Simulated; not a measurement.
Runs of the program on LaAs. It takes space group Fm-3m (No. 225, cubic). Conventional cell: a = 6.151 Å, b = 6.151 Å, c = 6.151 Å, α = 90.00°, β = 90.00°, γ = 90.00°. La (site symmetry m-3m) is surrounded by 6 As at 3.08 Å. As (site symmetry m-3m) has 6 La at 3.08 Å as nearest neighbours.

```tsv
task	level	potentials or basis	spin	U	cell	k mesh	cutoff (eV)	smearing	hubbard projectors	double counting	other keys	mesh quality	gap on the mesh (eV)	pressure (GPa)
density of states	PBE+U	JTH PAW	off	La f U = 5 eV	volume scaled by 1.04	8 × 8 × 8	1350	methfessel-paxton 0.025 eV	ortho-atomic (the default)	fll (the default)	scf.initial_density.chi_scale = 0.3	not flagged	none	-0.6
atomic charges	RPBE+D4+U	built-in PAW	off	La f U = 6.0 eV	volume scaled by 0.92	8 × 8 × 8	420	gaussian 0.05 eV	ortho-atomic (the default)	fll (the default)	scf.lower_state_search = light; hamiltonian.dispersion = d4	not flagged	none	6.9
single point	B3LYP+D3(BJ)	built-in PAW earlier set	off	-	as given	5 × 5 × 5	600	fermi-dirac 0.1 eV	-	-	-	not flagged	0.66	-0.6
single point	PBE	built-in PAW	collinear, ferromagnetic start	-	volume scaled by 0.96	4 × 4 × 4	420	fermi-dirac 0.05 eV	-	-	hamiltonian.xc = pbe	coarse	none	(a)
projected density of states	BLYP+D4	built-in PAW	SOC, no magnetisation	-	cell strained at random at fixed volume	8 × 8 × 8	420	fermi-dirac 0.1 eV	-	-	-	not flagged	none	1.1
```

Q: Fill in the values left out.

A: (a) 4.7.

Caveats: some runs use coarse meshes; the magnetic or orbital state may not be the lowest (some runs); the PAW data sets come from PBE, with cores solved anew for the run's functional, which leaves a small shift of forces and pressure (some runs); U without spin polarisation on a metal has little footing (some runs); the U is typed as a test and isn't derived for this compound (some runs); pairwise dispersion overbinds metals, which lowers pressure and volume (some runs); odd divisions of the mesh miss points on the zone boundary, where band edges often lie, so the gap on the mesh can be too wide (some runs); spin-orbit coupling is left out, which moves the levels of the heavy elements (some runs).

A k mesh can miss the band edges, and rows without SOC leave out spin-orbit coupling on As, La.

A gap of «none» marks a metal or a gap under the smearing width.

Time and hardware: 5 timed runs behind this (inputs of 2 atoms) needed 1.7 s to 8 min of wall time each (median 25 s), on one thread of Arm Neoverse V1. For example: B3LYP+D3(BJ) single point, 80 s. Launch command: `dft run input.yaml --threads 1 --pin off --max-ram 2560MiB --backend cpu --events-out ev --progress --plain --runs-dir out`. The hosts were shared with other jobs. The program was a development build.
